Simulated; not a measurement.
The system is Te2Au.

```xyz
3
Lattice="3.5974 -2.2073 0.0000 3.5974 2.2073 0.0000 -0.0034 0.0000 5.0703" Properties=species:S:1:pos:R:3 pbc="T T T"
Au    0.0000    0.0000    0.0000
Te    2.2326    0.0000    3.6084
Te    4.9587    0.0000    1.4619
```

| Item | Value |
| --- | --- |
| Program | unnamed code |
| Task | relaxation of cell and atoms |
| Functional | PBEsol |
| Dispersion | D3(BJ)-ATM |
| Potentials or basis | built-in PAW |
| Cutoff | 420 eV (not typed: the program's choice for these potentials) |
| k mesh | 7 × 7 × 5 |
| Occupations | fermi-dirac, width 0.05 eV |
| Spin | no spin polarisation |

At the start: volume 26.84 Å³/atom.

Task: How do energy, volume and symmetry change on relaxing?

Result: It ends after 10 steps and the volume is 24.53 Å³/atom (-8.6 %); space group C2/m (No. 12, to 0.05 Å).

The path:
```
step  energy change (eV)  largest force (eV/Å)  volume (Å³)
   1              0.0000                0.1304        80.52
   2             -0.1282                0.4511        72.40
   3             -0.1797                0.2323        73.43
   4             -0.1855                0.3010        74.00
   5             -0.1957                0.0271        73.39
   6             -0.1961                0.0113        73.59
   7             -0.1962                0.0082        73.65
   8             -0.1962                0.0048        73.62
   9             -0.1962                0.0003        73.58
  10             -0.1947                0.0008        73.58
```

Final structure:
```xyz
3
Lattice="3.5611 -2.0498 0.0142 3.5611 2.0498 0.0142 0.0167 0.0000 5.0400" Properties=species:S:1:pos:R:3 pbc="T T T"
Au    0.0000    0.0000    0.0000
Te    2.3523    0.0000    3.5794
Te    4.7866    0.0000    1.4890
```

Caveat: the plane-wave basis is chosen anew once the cell has moved, so the energies of steps on either side of that aren't comparable; pairwise dispersion overbinds metals, which lowers pressure and volume; the PAW data sets come from PBE, with cores solved anew for the run's functional, which leaves a small shift of forces and pressure.

Time and hardware: the run behind this (3 atoms in its input) took 42 s of wall time on 2 threads of Arm Neoverse V2, with a peak memory of 0.46 GiB. Command: `dft run input.yaml --threads 2 --pin off --max-ram 5632MiB --backend cpu --events-out ev --progress --plain --runs-dir out`. The host was shared, so the time is rough. The program was a development build.
